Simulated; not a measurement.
Runs of the program on MoSe2. The cell holds a slab with vacuum, 12 atoms: a = 3.321 Å, b = 3.321 Å, c = 36.044 Å, α = 90.00°, β = 90.00°, γ = 120.00°.

```tsv
task	level	cell	cutoff (eV)	points for each segment of the path	gap on the mesh (eV)	relaxed volume (Å³/atom)	largest force (eV/Å)
band structure	PBEsol	as given	420	10	1.17	-	0.14
relaxation of cell and atoms	LDA	relaxed	420	-	0.96	(a)	-
band structure	LDA	as given	420	10	1.16	-	0.40
band structure	PBE	as given	420	10	1.18	-	(b)
band structure	r2SCAN	as given	500	10	1.26	-	0.02
relaxation of cell and atoms	PBE	relaxed	420	-	1.43	30.82	-
```

Alike in all rows: potentials or basis built-in PAW; no spin polarisation; k mesh 9 × 9 × 1; smearing fermi-dirac 0.05 eV.

Problem. Fill in the values left out.

Solution. (a) 26.31; (b) 0.26.

Caveats: the PAW data sets come from PBE, with cores solved anew for the run's functional, which leaves a small shift of forces and pressure (some runs); odd divisions of the mesh miss points on the zone boundary, where band edges often lie, so the gap on the mesh can be too wide (some runs); the plane-wave basis is chosen anew once the cell has moved, so the energies of steps on either side of that aren't comparable (some runs).

A k mesh can miss the band edges, and the runs leave out spin-orbit coupling on Mo, Se.

Wall time of the runs with 12 atoms in the input: PBE band structure, 53 s; r2SCAN band structure, 71 s; PBEsol band structure, 77 s; LDA band structure, 90 s; LDA cell relaxation, 95 s; PBE cell relaxation, 2 min. They ran on 4 threads of Intel Xeon at 2.7 GHz. This isn't a like-for-like benchmark. The hosts were shared, so the times are rough. The program was a development build.
